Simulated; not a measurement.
One structure, 3 elements: MnNi3, MnPd3, MnPt3

Plane-wave DFT with scalar-relativistic PAW potentials, cutoff 420 eV, Γ-centred meshes chosen by cell and gap, Gaussian smearing with energies taken to zero width. Every cell was relaxed (cell and atoms) in a run of its own, within the symmetry of its start. Functional: PBE.

All members share space group Pm-3m and the same sites; only the element on one set of sites changes (Ni, Pd, Pt). Members needn't be the stable form of their composition. Energies over the elements, where given, are against the elements' standard states in the same functional (H₂, N₂, O₂ and halogens uncorrected, Hg as a solid). The first member:

Space group Pm-3m (No. 221). a = 3.567 Å, b = 3.567 Å, c = 3.567 Å, α = 90.00°, β = 90.00°, γ = 90.00°
```json
{"atom": "Mn", "site": "1a", "symmetry": "m-3m", "x": "0.0000", "y": "0.0000", "z": "0.0000"}
{"atom": "Ni", "site": "3c", "symmetry": "4/mm.m", "x": "0.0000", "y": "0.5000", "z": "0.5000"}
```

| compound | V (Å³/atom) | a (Å) | energy over elements (eV/atom) | largest moment (μB) |
| --- | --- | --- | --- | --- |
| MnNi3 | 11.34 | 3.567 | -0.102 | 3.17 |
| MnPt3 | 15.14 | 3.927 | -0.340 | 3.80 |

Problem. Predict the member with Pd.

Solution. V (Å³/atom) 15.10, a (Å) 3.923, energy over elements (eV/atom) -0.213, largest moment (μB) 3.97. Interpolating linearly in period between Ni and Pt would give 13.24 Å³/atom (12.3 % too small), with -0.221 eV/atom over the elements. Over the whole series the volume grows at each step down the group; all are metallic on the mesh; binding against the elements strengthens. Pt is hardly larger than Pd here (15.14 against 15.10 Å³/atom), as one expects from the lanthanide contraction and relativistic shrinking of 6s.

Spin-orbit coupling is left out, which matters for the bands of heavy elements. Only parallel moments were tried here. Magnetic cells started from one order each; another order can shift an energy by tens of meV per atom.

Cost: 7 timed runs behind this took 4.2 s to 3.5 min of wall time each (median 96 s), on 1 to 10 threads of various Arm Neoverse and Intel Xeon processors (where recorded). Launch command of the longest: `dft run input.yaml --threads 1 --pin off --max-ram 2560MiB --backend cpu --events-out ev --progress --plain --runs-dir out`. Some hosts were shared, and the program was a development build.
